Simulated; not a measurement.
Runs of the program on ZrPbO3. It takes space group Pm-3m (No. 221, cubic). Conventional cell: a = 4.209 Å, b = 4.209 Å, c = 4.209 Å, α = 90.00°, β = 90.00°, γ = 90.00°. Pb (site symmetry m-3m) has 12 O at 2.98 Å as nearest neighbours. Around Zr (site symmetry m-3m) lie 6 O at 2.10 Å. O (site symmetry 4/mmm) has 2 Zr at 2.10 Å as nearest neighbours. The cell is a database's computed one.

| level | gap on the mesh (eV) | pressure (GPa) | relaxed volume (Å³/atom) |
| --- | --- | --- | --- |
| r2SCAN | (a) | 0.0 | 14.39 |
| r2SCAN+D3(BJ)-ATM | 2.87 | 0.0 | 14.31 |
| r2SCAN+D3(BJ) | 2.88 | 0.0 | 14.28 |
| r2SCAN+D4 | 2.87 | 0.0 | 14.31 |
| r2SCAN+rVV10 | 2.84 | 0.0 | 14.28 |

Alike in all rows: task relaxation of cell and atoms; potentials or basis built-in PAW; no spin polarisation; cell relaxed; k mesh 6 × 6 × 6; cutoff (eV) 500; smearing fermi-dirac 0.05 eV.

Estimate the missing entries.

(a) 2.85.

Caveats: the plane-wave basis is chosen anew once the cell has moved, so the energies of steps on either side of that aren't comparable; spin-orbit coupling is left out, which as a rule narrows the gap of such compounds by several tenths of an eV; the PAW data sets come from PBE, with cores solved anew for the run's functional, which leaves a small shift of forces and pressure; the dispersion damping was fitted for another functional or another form of the correction (some runs).

A k mesh can miss the band edges, and the runs leave out spin-orbit coupling on Pb, Zr.

Timing: 5 timed runs behind this (inputs of 5 atoms) took 16 to 25 s of wall time each (median 18 s), on 2 threads of Arm Neoverse V1. Among them: r2SCAN cell relaxation, 16 s; r2SCAN+D3(BJ) cell relaxation, 17 s; r2SCAN+D4 cell relaxation, 19 s. This isn't a like-for-like benchmark. The hosts were shared with other jobs. The program was a development build.
